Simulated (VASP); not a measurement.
Wanted: the native input for a VASP 6.6.1 run.

```yaml
Task: relaxation of cell and atoms
Functional: PBEsol
Potentials_or_basis: VASP PAW PBE potentials, release 64 (La, Mg)
Cutoff: 600 eV
k_mesh: 10 × 10 × 10
Occupations: gaussian, width 0.1 eV
Spin: no spin polarisation
Dipole_correction: no
Further_INCAR_settings: ALGO = Fast; EDIFF = 1e-06; IBRION = 2; EDIFFG = -0.005; NSW = 100; ISIF = 3
```

The structure of LaMg lies in POSCAR:

```
LaMg
1.0
    3.9650000000      0.0000000000      0.0000000000
    0.0000000000      3.9650000000      0.0000000000
    0.0000000000      0.0000000000      3.9650000000
La Mg
1 1
Direct
    0.5000000000      0.5000000000      0.5000000000
    0.0000000000      0.0000000000      0.0000000000
```

One way to write it, as run:

INCAR

```
SYSTEM = LaMg
PREC = Accurate
ENCUT = 600
EDIFF = 1E-6
ISMEAR = 0
SIGMA = 0.1
LREAL = .FALSE.
LASPH = .TRUE.
NELM = 60
ALGO = Fast
ISIF = 3
LWAVE = .FALSE.
LCHARG = .FALSE.
GGA = PS
IBRION = 2
NSW = 100
EDIFFG = -0.005
```

KPOINTS

```
regular mesh
0
G
  10 10 10
  0 0 0
```

Potentials or basis: VASP PAW PBE potentials, release 64 (La, Mg).

Launch:

```console
$ cat potpaw_PBE.64/La/POTCAR potpaw_PBE.64/Mg/POTCAR > POTCAR
$ mpirun -np 1 vasp_std > vasp.out
```

Results of the run:

The relaxed volume is 29.83 Å³/atom, the relaxed cell is a = 3.907 Å, b = 3.907 Å, c = 3.907 Å, α = 90.00°, β = 90.00°, γ = 90.00° and the space group after relaxing (to 0.05 Å) is Pm-3m (No. 221). The energy gained by relaxing is 6.9 meV/atom and the ionic steps are 7. The pressure after relaxing is 0.0 GPa and the band gap on the k mesh is none (metal or under the smearing width).

Caveat: the PAW data sets were made with another functional, which shifts forces and pressure a little.

Run time: 6.5 min on 1 thread of AMD EPYC 7R43 64-Core Processor (Zen 3) (shared host), peak memory 0.21 GiB.
